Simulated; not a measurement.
The system is NiBi.

```
Bi Ni
1.0
     4.11794    0.00000    0.00000
    -2.05897    3.56624    0.00000
     0.00000    0.00000    5.24381
Bi Ni
2 2
Direct
  0.66667 0.33333 0.75000
  0.33333 0.66667 0.25000
  0.00000 0.00000 0.00000
  0.00000 0.00000 0.50000
```

The cell comes from a database or a generator and needn't be the stable form of this composition.

Base run:

```yaml
Program: an electronic-structure code
Functional: PBEsol
Potentials_or_basis: all-electron LAPW, scalar-relativistic
Cutoff: 253 eV
Density_cutoff: 1014 eV
Basis_error_allowed: 0.002 eV/atom
k_mesh: 8 × 8 × 5
Occupations: fermi-dirac, width 0.05 eV
Spin: collinear spin, ferromagnetic start
Starting_moments: "[0.0, 0.0, 1.0, 1.0] μB"
```

Its results: pressure -2.1 GPa; net moment 0.00 μB per cell.

Question: The run is repeated on the same cell with these changes: functional from PBEsol to LDA. What comes out?

Answer: Pressure -5.3 GPa; net moment 0.00 μB per cell.

LDA binds more tightly than PBEsol, so the same cell stands under less pressure.

Not every run made on this cell is shown here.

Wall times with 4 atoms in the input: LDA band structure, 34 s; PBEsol band structure, 34 s. They ran on 4 threads of Arm Neoverse V2. This isn't a like-for-like benchmark. The hosts were shared, and the program was a development build.
